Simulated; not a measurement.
# Tl2TeCl6 — ³⁷Cl NMR of the central transition

Cell: an entry of the Crystallography Open Database (COD) whose atoms were relaxed with PBE, the cell held.

Space group Fm-3m (No. 225); a = 10.1070 Å.

| site | Wyckoff | site symmetry | x | y | z |
| --- | --- | --- | --- | --- | --- |
| Tl | 8c | -43m | 0.2500 | 0.2500 | 0.2500 |
| Te | 4a | m-3m | 0.0000 | 0.0000 | 0.0000 |
| Cl | 24e | 4m.m | 0.2523 | 0.5000 | 0.5000 |

One atom of each set is listed; the run and its k-mesh use a cell of 9 atoms with edges of 7.15, 7.15, 7.15 Å.

All values are calculated (DFT, PBE, plane waves and PAW, scalar-relativistic, 420 eV cutoff, Γ-centred 5×5×5 k-points, Fermi–Dirac smearing 0.02 eV), not measured.

³⁷Cl has I = 3/2 and Q = -63.93 mb (Pyykkö 2018); at 16.4 T its Larmor frequency is ν₀ = 57.0 MHz. Only the quadrupole interaction is simulated: positions count from each site's isotropic chemical shift, and shift anisotropy, dipolar and J coupling are left out.

Simulated pattern of one Cl site (static powder, Gaussian broadening 60 kHz):

```tsv
offset (kHz)	height
-823.3	1
-789.4	15
-755.6	70
-721.8	100
-687.9	76
-654.1	58
-620.2	48
-586.4	43
-552.6	40
-518.7	37
-484.9	35
-451.0	33
-417.2	32
-383.3	31
-349.5	30
-315.7	30
-281.8	29
-248.0	28
-214.1	28
-180.3	28
-146.5	28
-112.6	28
-78.8	27
-44.9	27
-11.1	26
22.8	23
56.6	22
90.4	23
124.3	24
158.1	25
192.0	26
225.8	28
259.6	31
293.5	34
327.3	40
361.2	53
395.0	71
428.9	50
462.7	11
496.5	1
```

**Question.** Which |C_Q| and η does the pattern imply?

**Answer.** The pattern spans 1167 kHz before broadening and its centre of gravity is at -224 kHz, which fixes P_Q; the places of the horns and steps fix η. That gives P_Q = 22.6 MHz, |C_Q| = 22.6 MHz and η = 0.00. The sign of C_Q can't be read from the pattern.

An axis of threefold or higher order runs through Cl, so V_zz lies along it and η is zero.

With ν_Q/ν₀ up to 0.20, terms beyond second order are no longer negligible.

Without spin–orbit coupling the gradients at and beside Te can be off by some per cent, at some sites by more.

The relaxation (4 steps) took 34 s of wall time (33 s of CPU time) and 0.73 GiB at its peak, on 1 thread of AMD EPYC 7R43 64-Core Processor (Zen 3) (x86_64; 50 cores open to the job, memory cap 2.5 GiB, no GPU), a shared host with a load of 0.5 a core.
